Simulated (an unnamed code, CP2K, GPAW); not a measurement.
# Equation of state of IrSn2 under LDA

```xyz
3
Lattice="4.4816 0.0000 0.0000 2.2408 3.8812 0.0000 2.2408 1.2937 3.6592" Properties=species:S:1:pos:R:3 pbc="T T T"
Ir    0.0000    0.0000    0.0000
Sn    6.7225    3.8812    2.7444
Sn    2.2408    1.2937    0.9148
```

The cell was scaled at fixed shape and fractions and run with CP2K, GTH_POTENTIALS Ir GTH-PADE-q17, Sn GTH-PADE-q4; TZVP-MOLOPT-PBE-GTH basis; LDA, k mesh 7 × 7 × 7 on the cell of 3 atoms, fermi-dirac occupations of 0.1 eV, no spin polarisation, no spin-orbit coupling. Energies are those that the program minimises, any entropy of the smearing included. For a metal such a mesh isn't converged to the digits shown.

```csv
V (Å³/atom),energy over the lowest row (meV/atom)
19.9436,14.09
20.3679,2.72
20.7923,0.00
21.2166,4.84
21.6409,?
22.0652,33.60
22.4896,56.03
```

Task: Fit the third-order Birch-Murnaghan form, give V0, B0 and B′, and predict the energy left open.

Result: With y = (V0/V)^(2/3), E = E0 + (9 V0 B0/16) [(y - 1)³ B′ + (y - 1)² (6 - 4y)]. Least squares through the rows shown give V0 = 20.7248 Å³/atom, E0 = -0.10 meV, B0 = 142.3 GPa (1 eV/Å³ = 160.218 GPa) and B′ = 5.36, with a largest miss of 0.01 meV. At V = 21.6409 the form with these constants gives 16.31 meV; the run gave 16.31 meV an atom. Other set-ups at this level, from all their volumes (Å³/atom, GPa): GPAW, the program's PAW data sets (release 1.2.1) made for this functional: V0 20.692, B0 136.3; the unnamed code, all-electron LAPW, scalar-relativistic: V0 20.813, B0 134.1.

Wall time with 3 atoms in the input: LDA equation of state in the unnamed code, 53 s on 2 threads, on Arm Neoverse V2. Time covers all that its run computed. The hosts were shared, so the times are rough. The unnamed code was a development build.
